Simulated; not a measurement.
# Energy ranking of RbMgF₃ structures

Method: DFT r2SCAN, scalar-relativistic, plane waves, PAW. Settings: cutoff 500 eV, Γ-centred meshes no coarser than 0.19 Å⁻¹ for metals and 0.3 Å⁻¹ for insulators (2π included), Gaussian smearing.

These are static lattice energies at zero pressure. Larger cells and other orderings weren't all tried, so the list isn't exhaustive. No run is spin-polarised.

```
#                         started from      space group  atoms  V (Å³/atom)  ΔE (meV/atom)  gap on mesh (eV)
1                        database cell  Pm-3m (No. 221)      5         13.4              0              8.31
2  tetragonal perovskite type, changed    P4mm (No. 99)      5         17.6            557              3.98
```

The lowest structure: Space group Pm-3m (No. 221), cubic, a = 4.060 Å. Rb is coordinated by 12 F at 2.87 Å; Mg has 6 F at 2.03 Å; F has 2 Mg at 2.03 Å. Its energy against the elements is -3.541 eV/atom. Formation energies are uncorrected and refer to the lowest elemental structures computed at the same level (F₂ as a molecule).

```xyz
5
Lattice="4.0600 0.0000 0.0000 0.0000 4.0600 0.0000 0.0000 0.0000 4.0600" Properties=species:S:1:pos:R:3 pbc="T T T"
Rb    0.0000    0.0000    0.0000
Mg    2.0300    2.0300    2.0300
F     0.0000    2.0300    2.0300
F     2.0300    0.0000    2.0300
F     2.0300    2.0300    0.0000
```

The second: Space group P4mm (No. 99), tetragonal, a = 3.610 Å, c = 6.766 Å. Rb is coordinated by 5 F at 2.55–2.67 Å; around Mg lie 4 F at 1.97 Å; around F on Wyckoff site b (1 atom of the primitive cell) lie 1 Rb at 2.55 Å, 4 F at 2.89 Å and 4 Mg at 2.95 Å; around F on Wyckoff site c (2 atoms of the primitive cell) lie 2 Mg at 1.97 Å.

Timing: 7 of the runs behind this needed 7.7 to 76 s of wall time each (median 21 s), on 1 to 2 threads of various AMD EPYC and Arm Neoverse processors (where recorded). Launch command of the longest: `dft run input.yaml --threads 1 --pin off --max-ram 2560MiB --backend cpu --events-out ev --progress --plain --runs-dir out`. Some hosts were shared with other jobs. The program was a development build.
